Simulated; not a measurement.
Ge2Mo under changes of volume

One of the cells (15.041 Å³/atom); the others are scaled copies at fixed shape and fractional positions:

```
Mo Ge
1.0
    -1.66010    1.66010    4.09319
     1.66010   -1.66010    4.09319
     1.66010    1.66010   -4.09319
Mo Ge
1 2
Direct
  0.00000 0.00000 0.00000
  0.33833 0.33833 0.00000
  0.66167 0.66167 0.00000
```

The cell comes from a database or a generator and needn't be the stable form of this composition.

* Program: an electronic-structure code
* Functional: PBEsol
* Potentials or basis: built-in PAW
* Cutoff: 420 eV (not typed: the program's choice for these potentials)
* k mesh: 11 × 11 × 11
* Occupations: fermi-dirac, width 0.05 eV
* Spin: no spin polarisation

```csv
volume (Å³/atom),energy over the lowest point (meV/atom),pressure (GPa),largest force (eV/Å)
14.138,20.40,10.0,0.260
14.439,6.14,5.4,0.189
14.740,0.00,1.3,0.123
15.041,1.10,-2.3,0.062
15.341,?,?,?
15.642,21.91,-8.4,0.049
15.943,40.29,-11.0,0.099
```

Task: What does the run at 15.341 Å³/atom give?

Result: Energy over the lowest point 8.64 meV/atom; pressure -5.6 GPa; largest force 0.004 eV/Å.

Worked out: A Birch-Murnaghan fit of order 3 (a polynomial in V^(-2/3)) to the other rows has its minimum at 14.84 Å³/atom with B0 = V·E''(V) = 183 GPa and B' = 4.7 at fixed shape and positions, which overstates the stiffness. It gives 8.63 meV/atom at 15.341 Å³/atom, against the run's 8.64, and -dE/dV = -5.6 GPa, against -5.6.

Energies are extrapolated to zero smearing.

Caveats: the PAW data sets come from PBE, with cores solved anew for the run's functional, which leaves a small shift of forces and pressure.

Run times: 7 timed runs behind this (PBEsol single point; inputs of 3 atoms) took 6.1 to 10 s of wall time each (median 6.3 s), on one thread of Intel Xeon at 2.3 GHz. Launch command: `dft run input.yaml --threads 1 --pin off --max-ram 3584MiB --backend cpu --events-out ev --progress --plain --runs-dir out`. The hosts were shared with other jobs. The program was a development build.
